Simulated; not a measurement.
A plane-wave DFT run (scalar-relativistic PAW potentials unless the input names others): input and command.

```yaml
crystal:
  lattice:
    - [10.7, 0.0, 0.0]
    - [0.0, 9.3, 0.0]
    - [0.0, 0.0, 4.3731767216]
  atoms:
    - { symbol: Sr, position: [0.3376205678, 0.5, 0.0], spin: 0.5 }
    - { symbol: Sr, position: [0.6623794322, 0.5, 0.5], spin: 0.5 }
basis:
  ecutwfc: 420
kpoints:
  mp_grid: { grid: [1, 1, 10] }
hamiltonian:
  xc: pbe
scf:
  occupations: { method: fermi_dirac, width: 0.3 }
  n_extra_bands: 0
  max_iter: 50
output:
  forces: true
  eigenvalues: true
  stress: true
magnetization:
  spin_polarized: true
```

```bash
dft run input.yaml --threads 2 --pin off --max-ram 5120MiB --backend cpu --events-out ev --progress --plain --runs-dir out
```

Problem. What is wrong with this input?

Solution. The program refuses it, because of too few bands (scf.n_extra_bands: not typed → 0). Also changed, but not at fault: scf.occupations: {"method": "gaussian", "width": 0.05} → {"method": "fermi_dirac", "width": 0.3}. With the sound run's settings it is accepted.

Abridged log:
```
Error: inconsistent input (scf.n_extra_bands): n_bands = 10 cannot host the net starting moment |Σ_I m_I| = 1.0000 μB: with N_el = 20 the majority spin channel must hold (N_el + |M|)/2 = 10.5000 electrons at no more than one per band — at least 11 bands (10 bands cap the reachable moment at 2·n_bands − N_el = 0.0000 μB); raise scf.n_extra_bands until at least 11 bands are solved (omitted, it auto-derives to 18)
```